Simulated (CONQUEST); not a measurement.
Sn:

```
Sn
1.0
     4.57264    0.00000    0.00000
     0.00000    4.57264    0.00000
     0.00000    0.00000    6.46669
Sn
4
Direct
  0.00000 0.50000 0.25000
  0.50000 0.00000 0.75000
  0.00000 0.00000 0.50000
  0.50000 0.50000 0.00000
```

This isn't the form of Sn at room conditions, which is tetragonal (white tin).

| Item | Value |
| --- | --- |
| Program | CONQUEST 1.3 |
| Task | single point |
| Functional | PBEsol |
| Potentials or basis | PseudoDojo NC PBEsol, DZP, grid cutoff 120 Ha |
| k mesh | 6 × 6 × 4 |
| Occupations | fermi-dirac, width 0.05 eV |
| Spin | no spin polarisation |

On this cell: pressure 1.5 GPa; largest force zero by symmetry; band gap on the k mesh none (metal or under the smearing width).

The same run follows on a disturbed copy (atoms moved at random, drawn with an rms of 0.05 Å):

```
Sn
1.0
     4.57264    0.00000    0.00000
     0.00000    4.57264    0.00000
     0.00000    0.00000    6.46669
Sn
4
Direct
  0.01776 0.49615 0.25517
  0.51776 0.99615 0.75517
  0.00185 0.99283 0.50184
  0.50185 0.49283 0.00184
```

What does the disturbed cell give?

The energy (extrapolated to zero smearing) moves by +11.3 meV/atom; pressure 1.6 GPa; largest force 0.593 eV/Å; band gap on the k mesh none (metal or under the smearing width).

Forces in eV/Å, atoms in the order of the input:
```
Sn  -0.567 -0.133 -0.109
Sn  -0.567 -0.133 -0.109
Sn   0.565  0.122  0.108
Sn   0.565  0.122  0.108
```

Caveats: the box holds several primitive cells, so bands are folded and the points are those of the box's own zone; the basis of atomic orbitals isn't converged, which shifts pressures, moduli and gaps; the run breaks the cell's symmetry a little (some runs).

Run times: of two timed runs behind this (PBEsol single point), the shorter took 34 s of wall time and the longer 35 s, on one thread of Intel Xeon 6975P-C (Granite Rapids). Launch command: `OMP_NUM_THREADS=1 Conquest`. The hosts were shared with other jobs.
